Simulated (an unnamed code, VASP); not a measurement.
**AlAu: VASP beside the unnamed code**

File POSCAR:

```
AlAu
1.0
    3.2239420000      0.0000000000      0.0000000000
    0.0000000000      3.2239420000      0.0000000000
    0.0000000000      0.0000000000      3.2239420000
Al Au
1 1
Direct
   -0.0750000000     -0.0750000000     -0.0750000000
    0.5750000000      0.5750000000      0.5750000000
```

Contents of INCAR.step1:

```
SYSTEM = AlAu
  ALGO = Normal
  EDIFF = 1E-4
  ENCUT = 520
  GGA = PE
  ISMEAR = -1
  LASPH = .True.
  LCHARG = .False.
  LREAL = .False.
  LWAVE = .True.
  NBANDS = 14
  NELM = 80
  PREC = Accurate
  SIGMA = 0.05
```

Contents of INCAR.step2:

```
SYSTEM = AlAu
  ALGO = Normal
  EDIFF = 1E-8
  ENCUT = 520
  ISIF = 2
  ISMEAR = -1
  ISTART = 1
  LASPH = .True.
  LCHARG = .False.
  LEFG = .True.
  LMIXTAU = .True.
  LREAL = .False.
  LWAVE = .False.
  METAGGA = R2SCAN
  NBANDS = 14
  NELM = 80
  PREC = Accurate
  SIGMA = 0.05
```

Contents of KPOINTS:

```
k-points
0
Gamma
  9 9 9
  0 0 0
```

Input for the unnamed code:

```yaml
crystal:
  lattice:
    - [3.223942, 0.0, 0.0]
    - [0.0, 3.223942, 0.0]
    - [0.0, 0.0, 3.223942]
  atoms:
    - { symbol: Al, position: [-0.075, -0.075, -0.075] }
    - { symbol: Au, position: [0.575, 0.575, 0.575] }
kpoints:
  mp_grid: { grid: [9, 9, 9] }
scf:
  occupations: { method: fermi_dirac, width: 0.05 }
hamiltonian:
  xc: r2scan
  pseudopotentials: { kind: paw }
output:
  forces: true
  stress: true
  eigenvalues: true
  efg: { contact_densities: true }
  populations: true
```

Change from the starting cell: shortest bond scaled by 0.7, PAW files.

Alike in both runs: task electric field gradients; functional r2SCAN; k mesh 9 × 9 × 9; occupations fermi-dirac, width 0.05 eV; no spin polarisation.

```csv
,VASP,unnamed code
version,VASP 6.6.1,unnamed code
potentials or method,"VASP PAW PBE potentials, release 64 (Al, Au)","PAW with the unnamed code's default frozen-core files, scalar-relativistic"
plane-wave cutoff (eV),520,500
valence electrons in the cell,14,22
```

The unnamed code gave:

| Property | Result |
| --- | --- |
| pressure (GPa) | 34.2 |
| largest component of the traceless stress (GPa) | 33.07 |
| rms of the force components (eV/Å) | 5.846 |
| Vzz of the field gradient on the site that differs most (V/Å²) | 231.3 |

Problem. Which values does VASP return?

Solution. Pressure (GPa): 33.9; largest component of the traceless stress (GPa): 32.99; rms of the force components (eV/Å): 5.814; Vzz of the field gradient on the site that differs most (V/Å²): 11.2.

Atom by atom the forces differ by 0.032 eV/Å (rms over components). One of these differences is far larger than is usual between the two programs; its cause wasn't traced. With one functional, cell and mesh, what is left measures potentials, basis and numerics. The two sets of potentials don't hold the same shells in valence. The unnamed code warned: «gradients_without_spin_orbit».

Caveats: so large a pressure means that the cell lies far from this level's equilibrium, or that cutoff or potentials fall short (VASP); the potentials were made for another functional, which shifts forces and pressure (VASP). The runs have no spin-orbit coupling, so splittings on Au are missing.

Cost of the runs:

|  | VASP | unnamed code |
| --- | --- | --- |
| wall time | not given | 11 s |
| run on | 1 core | 1 thread |
| processor | Intel Xeon 6975P-C (Granite Rapids) | Arm Neoverse V2 |
| launch command | `mpirun -np 1 vasp_std > vasp.out` | `dft run input.yaml --threads 1 --pin off --max-ram 2048MiB --backend cpu --events-out ev --progress --plain --runs-dir out` |

Each time is that of a single run on a shared host, so it is rough. A run may also have computed things that aren't shown. The unnamed code was a development build.
